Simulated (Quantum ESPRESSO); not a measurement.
# HgS (P3_221) in Quantum ESPRESSO: further runs, part 2 of 2

Quantum ESPRESSO 7.5.

**10. Band structure, LDA**

pw.in reads:

```
&CONTROL
  calculation = 'scf'
  prefix = 'pwscf'
  outdir = './tmp'
  pseudo_dir = './pseudo'
  tprnfor = .true.
  tstress = .true.
  disk_io = 'low'
/
&SYSTEM
  ibrav = 0
  celldm(1) = 8
  nat = 6
  ntyp = 2
  ecutwfc = 45
  ecutrho = 360
  nbnd = 37
  occupations = 'smearing'
  smearing = 'fd'
  degauss = 0.00367493
/
&ELECTRONS
  conv_thr = 1.2d-09
  electron_maxstep = 120
  mixing_beta = 0.5
/
ATOMIC_SPECIES
Hg   200.5920 hg_lda_v1.uspp.F.UPF
S     32.0600 s_lda_v1.4.uspp.F.UPF
CELL_PARAMETERS alat
  0.9791143483217   0.0000000000000   0.0000000000000
 -0.4895571741609   0.8479378988597   0.0000000000000
  0.0000000000000   0.0000000000000   2.2431049099308
ATOMIC_POSITIONS crystal
Hg     0.2802000000    0.2802000000    0.0000000000
Hg     0.0000000000    0.7198000000    0.3333333333
Hg     0.7198000000    0.0000000000    0.6666666667
S      0.5111000000    0.5111000000    0.5000000000
S      0.0000000000    0.4889000000    0.8333333333
S      0.4889000000    0.0000000000    0.1666666667
K_POINTS automatic
8 8 3 0 0 0
```

bands.in reads:

```
&CONTROL
  calculation = 'bands'
  prefix = 'pwscf'
  outdir = './tmp'
  pseudo_dir = './pseudo'
  disk_io = 'low'
  verbosity = 'high'
/
&SYSTEM
  ibrav = 0
  celldm(1) = 8
  nat = 6
  ntyp = 2
  ecutwfc = 45
  ecutrho = 360
  nbnd = 37
  occupations = 'smearing'
  smearing = 'fd'
  degauss = 0.00367493
/
&ELECTRONS
  conv_thr = 1d-08
  electron_maxstep = 120
  mixing_beta = 0.5
  diago_full_acc = .true.
  startingwfc = 'random'
/
ATOMIC_SPECIES
Hg   200.5920 hg_lda_v1.uspp.F.UPF
S     32.0600 s_lda_v1.4.uspp.F.UPF
CELL_PARAMETERS alat
  0.9791143483217   0.0000000000000   0.0000000000000
 -0.4895571741609   0.8479378988597   0.0000000000000
  0.0000000000000   0.0000000000000   2.2431049099308
ATOMIC_POSITIONS crystal
Hg     0.2802000000    0.2802000000    0.0000000000
Hg     0.0000000000    0.7198000000    0.3333333333
Hg     0.7198000000    0.0000000000    0.6666666667
S      0.5111000000    0.5111000000    0.5000000000
S      0.0000000000    0.4889000000    0.8333333333
S      0.4889000000    0.0000000000    0.1666666667
K_POINTS crystal
60
 0.0000000000  0.0000000000  0.0000000000 1
 0.0625000000  0.0000000000  0.0000000000 1
 0.1250000000  0.0000000000  0.0000000000 1
 0.1875000000  0.0000000000  0.0000000000 1
 0.2500000000  0.0000000000  0.0000000000 1
 0.3125000000  0.0000000000  0.0000000000 1
 0.3750000000  0.0000000000  0.0000000000 1
 0.4375000000  0.0000000000  0.0000000000 1
 0.5000000000  0.0000000000  0.0000000000 1
 0.4583333333  0.0833333333  0.0000000000 1
 0.4166666667  0.1666666667  0.0000000000 1
 0.3750000000  0.2500000000  0.0000000000 1
 0.3333333333  0.3333333333  0.0000000000 1
 0.3000000000  0.3000000000  0.0000000000 1
 0.2666666667  0.2666666667  0.0000000000 1
 0.2333333333  0.2333333333  0.0000000000 1
 0.2000000000  0.2000000000  0.0000000000 1
 0.1666666667  0.1666666667  0.0000000000 1
 0.1333333333  0.1333333333  0.0000000000 1
 0.1000000000  0.1000000000  0.0000000000 1
 0.0666666667  0.0666666667  0.0000000000 1
 0.0333333333  0.0333333333  0.0000000000 1
 0.0000000000  0.0000000000  0.0000000000 1
 0.0000000000  0.0000000000  0.1666666667 1
 0.0000000000  0.0000000000  0.3333333333 1
 0.0000000000  0.0000000000  0.5000000000 1
 0.0555555556  0.0000000000  0.5000000000 1
 0.1111111111  0.0000000000  0.5000000000 1
 0.1666666667  0.0000000000  0.5000000000 1
 0.2222222222  0.0000000000  0.5000000000 1
 0.2777777778  0.0000000000  0.5000000000 1
 0.3333333333  0.0000000000  0.5000000000 1
 0.3888888889  0.0000000000  0.5000000000 1
 0.4444444444  0.0000000000  0.5000000000 1
 0.5000000000  0.0000000000  0.5000000000 1
 0.4666666667  0.0666666667  0.5000000000 1
 0.4333333333  0.1333333333  0.5000000000 1
 0.4000000000  0.2000000000  0.5000000000 1
 0.3666666667  0.2666666667  0.5000000000 1
 0.3333333333  0.3333333333  0.5000000000 1
 0.3055555556  0.3055555556  0.5000000000 1
 0.2777777778  0.2777777778  0.5000000000 1
 0.2500000000  0.2500000000  0.5000000000 1
 0.2222222222  0.2222222222  0.5000000000 1
 0.1944444444  0.1944444444  0.5000000000 1
 0.1666666667  0.1666666667  0.5000000000 1
 0.1388888889  0.1388888889  0.5000000000 1
 0.1111111111  0.1111111111  0.5000000000 1
 0.0833333333  0.0833333333  0.5000000000 1
 0.0555555556  0.0555555556  0.5000000000 1
 0.0277777778  0.0277777778  0.5000000000 1
 0.0000000000  0.0000000000  0.5000000000 1
 0.5000000000  0.0000000000  0.5000000000 1
 0.5000000000  0.0000000000  0.3333333333 1
 0.5000000000  0.0000000000  0.1666666667 1
 0.5000000000  0.0000000000  0.0000000000 1
 0.3333333333  0.3333333333  0.0000000000 1
 0.3333333333  0.3333333333  0.1666666667 1
 0.3333333333  0.3333333333  0.3333333333 1
 0.3333333333  0.3333333333  0.5000000000 1
```

Potentials or basis: GBRV 1.5 LDA.

Command:

```sh
$ OMP_NUM_THREADS=1 mpirun -n 2 pw.x -nk 2 -in pw.in > pw.out
$ OMP_NUM_THREADS=1 mpirun -n 2 pw.x -nk 2 -in bands.in > bands.out
```

pw.out:

```text
This program is part of the open-source Quantum ESPRESSO suite
     for quantum simulation of materials; please cite
[... 13 lines left out ...]
     --------------------
     sticks:   dense  smooth     PW     G-vecs:    dense   smooth      PW
     Sum        1519     757    211               109963    38873    6059

     Using Slab Decomposition

     bravais-lattice index     =            0
     lattice parameter (alat)  =       8.0000  a.u.
     unit-cell volume          =     953.4919 (a.u.)^3
     number of atoms/cell      =            6
     number of atomic types    =            2
     number of electrons       =        54.00
     number of Kohn-Sham states=           37
     kinetic-energy cutoff     =      45.0000  Ry
     charge density cutoff     =     360.0000  Ry
     scf convergence threshold =      1.2E-09
     mixing beta               =       0.5000
     number of iterations used =            8  plain     mixing
     Exchange-correlation=  SLA  PZ   NOGX NOGC
                           (   1   1   0   0   0   0   0)

     celldm(1)=   8.000000  celldm(2)=   0.000000  celldm(3)=   0.000000
     celldm(4)=   0.000000  celldm(5)=   0.000000  celldm(6)=   0.000000

     crystal axes: (cart. coord. in units of alat)
               a(1) = (   0.979114   0.000000   0.000000 )
               a(2) = (  -0.489557   0.847938   0.000000 )
               a(3) = (   0.000000   0.000000   2.243105 )

     reciprocal axes: (cart. coord. in units 2 pi/alat)
               b(1) = (  1.021331  0.589666 -0.000000 )
               b(2) = (  0.000000  1.179332  0.000000 )
               b(3) = (  0.000000 -0.000000  0.445811 )

     PseudoPot. # 1 for Hg read from file:
     hg_lda_v1.uspp.F.UPF
     Pseudo is Ultrasoft + core correction, Zval = 12.0
     Generated by new atomic code, or converted to UPF format
     Using radial grid of  985 points,  6 beta functions with:
                l(1) =   0
                l(2) =   0
                l(3) =   1
                l(4) =   1
                l(5) =   2
                l(6) =   2
     Q(r) pseudized with  8 coefficients,  rinner =    2.000   2.000   2.000
                                                       2.000   2.000

     PseudoPot. # 2 for S  read from file:
     s_lda_v1.4.uspp.F.UPF
     Pseudo is Ultrasoft + core correction, Zval =  6.0
     Generated by new atomic code, or converted to UPF format
     Using radial grid of  907 points,  6 beta functions with:
                l(1) =   0
                l(2) =   0
                l(3) =   1
                l(4) =   1
                l(5) =   2
                l(6) =   2
     Q(r) pseudized with  8 coefficients,  rinner =    1.300   1.300   1.300
                                                       1.300   1.300

     atomic species   valence    mass     pseudopotential
     Hg               12.00   200.59200     Hg( 1.00)
     S                 6.00    32.06000     S ( 1.00)

      6 Sym. Ops. (no inversion) found ( 4 have fractional translation)

   Cartesian axes

     site n.     atom                  positions (alat units)
         1        Hg     tau(   1) = (   0.1371739   0.2375922   0.0000000  )
         2        Hg     tau(   2) = (  -0.3523833   0.6103457   0.7477016  )
         3        Hg     tau(   3) = (   0.7047665   0.0000000   1.4954033  )
         4        S      tau(   4) = (   0.2502127   0.4333811   1.1215525  )
         5        S      tau(   5) = (  -0.2393445   0.4145568   1.8692541  )
         6        S      tau(   6) = (   0.4786890   0.0000000   0.3738508  )

     number of k points=    25  Fermi-Dirac smearing, width (Ry)=  0.0037
                       cart. coord. in units 2pi/alat
        k(    1) = (   0.0000000   0.0000000   0.0000000), wk =   0.0104167
        k(    2) = (   0.0000000   0.0000000   0.1486035), wk =   0.0208333
        k(    3) = (   0.0000000   0.1474165   0.0000000), wk =   0.0625000
        k(    4) = (   0.0000000   0.1474165   0.1486035), wk =   0.0625000
        k(    5) = (   0.0000000   0.2948329   0.0000000), wk =   0.0625000
        k(    6) = (   0.0000000   0.2948329   0.1486035), wk =   0.0625000
[... 17 lines left out ...]
        k(   24) = (  -0.1276664   0.3685411  -0.1486035), wk =   0.1250000
        k(   25) = (  -0.1276664   0.5159576  -0.1486035), wk =   0.1250000

     Dense  grid:   109963 G-vectors     FFT dimensions: (  48,  48, 120)

     Smooth grid:    38873 G-vectors     FFT dimensions: (  36,  36,  81)

     Initial potential from superposition of free atoms

     starting charge      53.9998, renormalised to      54.0000
     Starting wfcs are   39 randomized atomic wfcs

     Self-consistent Calculation

     iteration #  1     ecut=    45.00 Ry     beta= 0.50
     Davidson diagonalization with overlap
     ethr =  1.00E-02,  avg # of iterations =  5.2

     Threshold (ethr) on eigenvalues was too large:
     Diagonalizing with lowered threshold

     Davidson diagonalization with overlap
     ethr =  6.62E-04,  avg # of iterations =  1.8

     total energy              =    -394.76490990 Ry
     estimated scf accuracy    <       0.35515701 Ry
[... 12 lines left out ...]
     total energy              =    -394.87838213 Ry
     estimated scf accuracy    <       0.00404380 Ry

     iteration #  4     ecut=    45.00 Ry     beta= 0.50
     Davidson diagonalization with overlap
     c_bands:  1 eigenvalues not converged
     c_bands:  1 eigenvalues not converged
     ethr =  7.49E-06,  avg # of iterations = 11.0

     total energy              =    -394.87909846 Ry
     estimated scf accuracy    <       0.00047544 Ry

     iteration #  5     ecut=    45.00 Ry     beta= 0.50
     Davidson diagonalization with overlap
     ethr =  8.80E-07,  avg # of iterations =  4.4
[... 32 lines left out ...]
     iteration # 10     ecut=    45.00 Ry     beta= 0.50
     Davidson diagonalization with overlap
     ethr =  2.35E-12,  avg # of iterations =  2.0

     End of self-consistent calculation

          k = 0.0000 0.0000 0.0000 (  4857 PWs)   bands (ev):

    -6.4559  -5.4747  -5.4747  -0.4605  -0.4605   0.0094   0.0521   0.0521
     0.3791   0.4915   0.5823   0.5823   0.8699   0.8699   0.9748   0.9748
     1.0307   1.0471   2.6378   2.6378   4.9831   5.3829   5.4483   5.4483
     6.5662   6.8846   6.8846   8.2215  10.0799  10.0799  11.6283  11.6283
    12.3856  13.3497  13.3497  14.2836  15.3189
[... 51 lines left out ...]
    -5.8993  -5.6246  -5.1317  -0.8601  -0.0554   0.0758   0.1927   0.3645
     0.3758   0.6279   0.6438   0.7566   0.8621   1.0052   1.0128   1.0631
     1.1094   1.3038   2.4120   2.7855   3.1000   3.8135   4.9692   5.1025
     5.7579   6.1427   6.3246   8.9171   9.0923  10.2460  10.6193  12.0545
    12.8843  13.2065  13.7838  13.9710  15.2653

          k = 0.0000-0.5897 0.0000 (  4882 PWs)   bands (ev):

    -5.8614  -5.4290  -5.2369  -0.4930  -0.4082   0.0189   0.1718   0.2748
     0.2873   0.6348   0.7288   0.8407   0.9146   1.0198   1.0384   1.1051
     1.1187   1.6212   2.3313   2.5746   3.0253   4.1621   4.2532   4.8278
     5.7848   6.1516   6.2257   8.5056   9.7464   9.7832  10.1271  12.2655
    13.0510  13.5366  13.7378  13.9065  14.7613

          k = 0.0000-0.5897 0.1486 (  4852 PWs)   bands (ev):

    -5.8077  -5.5778  -5.1334  -0.8388  -0.0657   0.0287   0.1833   0.3781
     0.4197   0.6488   0.6874   0.7995   0.9170   1.0346   1.0506   1.0901
     1.1074   1.3121   2.2288   2.6543   3.3023   3.7471   4.8128   5.0326
     5.1779   6.0546   6.2756   8.9345   9.1861  10.0066  10.6170  11.8477
    12.4041  13.5424  13.9453  14.2340  15.3294
[... 99 lines left out ...]
    -5.8788  -5.6617  -5.1133  -0.8558  -0.0503   0.0839   0.1472   0.3647
     0.4463   0.6260   0.6505   0.7852   0.8999   0.9571   0.9901   1.0733
     1.0996   1.1501   2.3326   2.8151   3.3927   4.1337   4.7113   5.0341
     5.4046   6.0446   6.3910   9.1530   9.6357  10.0057  10.5892  12.0125
    12.3385  13.4152  13.8422  14.0276  14.9597

          k =-0.1277 0.3685-0.1486 (  4848 PWs)   bands (ev):

    -5.9387  -5.6995  -5.1105  -0.8700  -0.0483   0.1126   0.1958   0.3288
     0.4444   0.5275   0.6635   0.7519   0.8531   0.9309   0.9586   1.0516
     1.0990   1.1799   2.5513   2.8881   3.1884   4.2579   4.7142   5.2692
     5.6045   5.9609   6.3765   9.3255   9.9195  10.1809  10.8961  11.9601
    12.3800  12.8255  13.5437  14.0379  14.7157

          k =-0.1277 0.5160-0.1486 (  4851 PWs)   bands (ev):

    -5.7965  -5.5929  -5.1333  -0.8365  -0.0462   0.0860   0.1915   0.3713
     0.4420   0.6016   0.7151   0.7852   0.9235   0.9836   1.0344   1.0843
     1.1167   1.2227   2.3274   2.7622   3.2282   4.0252   4.5083   4.8404
     5.1462   5.9572   6.2328   9.1218   9.5677  10.4262  10.6055  11.9845
    12.0837  13.1487  13.8054  14.3977  15.0427

     the Fermi energy is     7.6238 ev

!    total energy              =    -394.87922394 Ry
     estimated scf accuracy    <          1.8E-11 Ry
     smearing contrib. (-TS)   =      -0.00000001 Ry
     internal energy E=F+TS    =    -394.87922394 Ry

     The total energy is F=E-TS. E is the sum of the following terms:
     one-electron contribution =     -58.52505231 Ry
     hartree contribution      =      70.59620154 Ry
     xc contribution           =    -141.02870605 Ry
     ewald contribution        =    -265.92166712 Ry

     convergence has been achieved in  10 iterations

     Forces acting on atoms (cartesian axes, Ry/au):

     atom    1 type  1   force =    -0.00061133   -0.00105886    0.00000000
     atom    2 type  1   force =    -0.00061133    0.00105886    0.00000000
     atom    3 type  1   force =     0.00122267    0.00000000    0.00000000
     atom    4 type  2   force =    -0.00141776   -0.00245564    0.00000000
     atom    5 type  2   force =    -0.00141776    0.00245564    0.00000000
     atom    6 type  2   force =     0.00283553    0.00000000    0.00000000

     Total force =     0.005348     Total SCF correction =     0.000005

     Computing stress (Cartesian axis) and pressure

          total   stress  (Ry/bohr**3)                   (kbar)     P=      -15.82
  -0.00009874  -0.00000000  -0.00000000          -14.53       -0.00       -0.00
  -0.00000000  -0.00009874  -0.00000000           -0.00      -14.53       -0.00
   0.00000000   0.00000000  -0.00012506            0.00        0.00      -18.40

=------------------------------------------------------------------------------=
   JOB DONE.
=------------------------------------------------------------------------------=
```

Wall time 2.7 min (2 MPI ranks of Intel Xeon Platinum 8488C (Sapphire Rapids), shared host); peak memory 0.6 GiB.

Results:

```
Free energy             : -5372.6055 eV
Pressure                : -1.6 GPa
Largest force           : 0.073 eV/Å
Band gap on the k mesh  : 1.30 eV, indirect (least direct gap 1.34 eV)
Band gap along the path : 1.30 eV, indirect (least direct gap 1.34 eV)
```

Forces on the atoms (eV/Å):
```
Hg  -0.016 -0.027  0.000
Hg  -0.016  0.027  0.000
Hg   0.031  0.000  0.000
S   -0.036 -0.063  0.000
S   -0.036  0.063  0.000
S    0.073  0.000  0.000
```

Levels at the corners of the path, in eV from the valence-band top:
| point | band 24 | band 25 | band 26 | band 27 | band 28 | band 29 | band 30 | band 31 |
| --- | --- | --- | --- | --- | --- | --- | --- | --- |
| Γ | -1.47 | -0.35 | -0.03 | -0.03 | 1.30 | 3.16 | 3.16 | 4.71 |
| M | -2.09 | -1.13 | -0.77 | -0.69 | 1.59 | 2.83 | 2.86 | 3.21 |
| K | -2.70 | -1.37 | -0.86 | -0.86 | 2.25 | 2.60 | 2.60 | 5.40 |
| Γ | -1.47 | -0.35 | -0.03 | -0.03 | 1.30 | 3.16 | 3.16 | 4.71 |
| A | -1.35 | -0.11 | -0.04 | -0.04 | 2.19 | 2.19 | 2.76 | 4.66 |
| L | -1.90 | -1.81 | -0.78 | -0.73 | 1.89 | 2.58 | 2.93 | 3.88 |
| H | -2.09 | -2.03 | -2.03 | -0.65 | 2.60 | 3.25 | 3.25 | 4.73 |
| A | -1.35 | -0.11 | -0.04 | -0.04 | 2.19 | 2.19 | 2.76 | 4.66 |
| L | -1.90 | -1.81 | -0.78 | -0.73 | 1.89 | 2.58 | 2.93 | 3.88 |
| M | -2.09 | -1.13 | -0.77 | -0.69 | 1.59 | 2.83 | 2.86 | 3.21 |
| K | -2.70 | -1.37 | -0.86 | -0.86 | 2.25 | 2.60 | 2.60 | 5.40 |
| H | -2.09 | -2.03 | -2.03 | -0.65 | 2.60 | 3.25 | 3.25 | 4.73 |

Caveat: some levels on the path didn't converge; spin-orbit coupling is left out, which moves the levels of the heavy elements.
